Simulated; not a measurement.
Sr3SnO:

```
Sn Sr O
1.0
     5.12000    0.00000    0.00000
     0.00000    5.12000    0.00000
     0.00000    0.00000    5.12000
Sn Sr O
1 3 1
Direct
  0.00000 0.00000 0.00000
  0.50000 0.50000 0.00000
  0.50000 0.00000 0.50000
  0.00000 0.50000 0.50000
  0.50000 0.50000 0.50000
```

Base run:

- Program: an electronic-structure code
- Functional: BLYP
- Potentials or basis: built-in PAW
- Cutoff: 420 eV (not typed: the program's choice for these potentials)
- k mesh: 5 × 5 × 5
- Occupations: fermi-dirac, width 0.05 eV
- Spin: no spin polarisation

Its results: band gap on the k mesh none (metal or under the smearing width); pressure 3.2 GPa.

Question: The run is repeated on the same cell with these changes: functional from BLYP to PBE. What comes out?

Answer: Band gap on the k mesh none (metal or under the smearing width); pressure 1.4 GPa.

PBE binds more tightly than BLYP, so the same cell stands under less pressure.

Caveats: spin-orbit coupling is left out, which moves the levels of the heavy elements; the PAW data sets come from PBE, with cores solved anew for the run's functional, which leaves a small shift of forces and pressure (some runs).

Wall times with 5 atoms in the input: PBE band structure, 12 s; BLYP band structure, 13 s. They ran on 2 threads of Intel Xeon at 2.5 GHz (Skylake/Cascade Lake). This isn't a like-for-like benchmark. The hosts were shared with other jobs. The program was a development build.
